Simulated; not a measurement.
TlBi2:

```
CELL_PARAMETERS angstrom
5.70866 0.00000 0.00000
-2.85433 4.94385 0.00000
0.00000 0.00000 3.39376
ATOMIC_POSITIONS crystal
Bi 0.33333 0.66667 0.50000
Bi 0.66667 0.33333 0.50000
Tl 0.00000 0.00000 0.00000
```

The cell is a database's computed one.

* Program: an electronic-structure code
* Task: relaxation of cell and atoms
* Functional: PBEsol
* Dispersion: D4
* Potentials or basis: built-in PAW
* Cutoff: 420 eV (not typed: the program's choice for these potentials)
* k mesh: 6 × 6 × 8
* Occupations: fermi-dirac, width 0.05 eV
* Spin: no spin polarisation

At the start: volume 31.93 Å³/atom.

Problem. Where does the relaxation end?

Solution. It ends after 5 steps and the volume is 29.64 Å³/atom (-7.2 %); space group P6/mmm (No. 191, to 0.05 Å).

The path:
```csv
step,energy change (eV),largest force (eV/Å),volume (Å³)
1,0.0000,0.0000,95.78
2,-0.0736,0.0000,87.82
3,-0.0760,0.0000,89.07
4,-0.0761,0.0000,88.91
5,-0.0748,0.0000,88.91
```

Final structure:
```
Bi Tl
1.0
     5.56475    0.00000    0.00000
    -2.78237    4.81921    0.00000
     0.00000    0.00000    3.31548
Bi Tl
2 1
Direct
  0.33333 0.66667 0.50000
  0.66667 0.33333 0.50000
  0.00000 0.00000 0.00000
```

Caveat: the plane-wave basis is chosen anew once the cell has moved, so the energies of steps on either side of that aren't comparable; pairwise dispersion overbinds metals, which lowers pressure and volume; the PAW data sets come from PBE, with cores solved anew for the run's functional, which leaves a small shift of forces and pressure.

The PBEsol+D4 cell relaxation behind this (3 atoms in its input) took 14 s of wall time on 2 threads of Arm Neoverse V1, with a peak memory of 0.42 GiB. Launch command: `dft run input.yaml --threads 2 --pin off --max-ram 5632MiB --backend cpu --events-out ev --progress --plain --runs-dir out`. The host was shared with other jobs. The program was a development build.
